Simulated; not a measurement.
# CrAgSe$_{2}$: energy against the spiral's wave vector — the program, plane waves and PAW

Space group R3m (No. 160), 4 atoms in the cell of the first input below: a = 7.320 Å, b = 7.320 Å, c = 7.320 Å, α = 29.29°, β = 29.29°, γ = 29.29°.

The structure is a measured one, not always of the ambient phase, with its volume kept and shape and atoms relaxed (pressure 2.2 GPa with this functional, without spin–orbit coupling). Functional: PBE.

Each state is solved self-consistently from atoms in the crystal's own cell, by the generalised Bloch theorem and without spin–orbit coupling. One of the inputs (q = (-0.500, -0.500, -0.500)); the others differ in the wave vector alone:

```yaml
crystal:
  lattice:
    - [1.8509328751, 1.0686365937, 7.0009156408]
    - [-1.8509328751, 1.0686365937, 7.0009156408]
    - [0.0, -2.1372731874, 7.0009156408]
  atoms:
    - { symbol: Cr, position: [-0.004601818, -0.004601818, -0.004601818], spin: 3.07, spin_axis: [1.0, 0.0, 0.0] }
    - { symbol: Ag, position: [0.1461766006, 0.1461766006, 0.1461766006] }
    - { symbol: Se, position: [0.2663552461, 0.2663552461, 0.2663552461] }
    - { symbol: Se, position: [0.7290699713, 0.7290699713, 0.7290699713] }
basis:
  ecutwfc: 420
  ecutrho_ratio: 4
kpoints:
  mp_grid: { grid: [10, 10, 10] }
hamiltonian:
  xc: pbe
scf:
  occupations: { method: gaussian, width: 0.05 }
output:
  forces: true
  stress: false
  eigenvalues: true
  populations: true
magnetization:
  noncollinear: true
  spin_orbit: false
  spin_spiral: { q: [-0.5, -0.5, -0.5] }
```

```bash
dft run input.yaml --threads 4 --pin off --max-ram 9216MiB --backend cpu --events-out ev --progress --plain --runs-dir out
```

Time: 51 s on 4 threads of Intel(R) Xeon(R) 6975P-C (Granite Rapids), with other jobs on the host, peak memory 1.7 GiB.

Q: Rank these by energy, lowest first (extrapolated to zero smearing, counted from the spiral at q = 0, meV per cell).
A. q = (-0.500, -0.500, -0.500)
B. q = (-0.375, -0.375, -0.375)
C. q = (-0.125, -0.125, -0.125)
D. q = (0.000, 0.000, 0.000)
E. q = (-0.500, -0.182, -0.818)
F. q = (-0.250, -0.250, -0.250)

A: A (-2.54), B (-2.23), F (-1.40), C (-0.44), D (0.00), E (23.95).

```tsv
order	meV per cell	largest spin moment, Gaussian weights (μB)	gap on the mesh (eV)
q = (0.000, 0.000, 0.000)	0.00	2.68	0.35
q = (-0.500, -0.500, -0.500)	-2.54	2.67	0.62
q = (-0.500, -0.182, -0.818)	23.95	2.57	0.69
q = (-0.250, -0.250, -0.250)	-1.40	2.67	0.49
q = (-0.125, -0.125, -0.125)	-0.44	2.68	0.39
q = (-0.375, -0.375, -0.375)	-2.23	2.67	0.56
```

The spin moment changes by 4 % over these states. Differences under about 1 meV may lie within the mesh error, so those places of the ranking aren't settled. 2 further states did not converge in the time given: q = (-0.250, -0.091, -0.409), q = (-0.091, 0.091, -0.250).

Caveats: each run may end in a state that is not the lowest; only the orders listed are compared, and the order found in nature may be another, or none; without a Hubbard U the exchange between localised 3d moments comes out too strong.
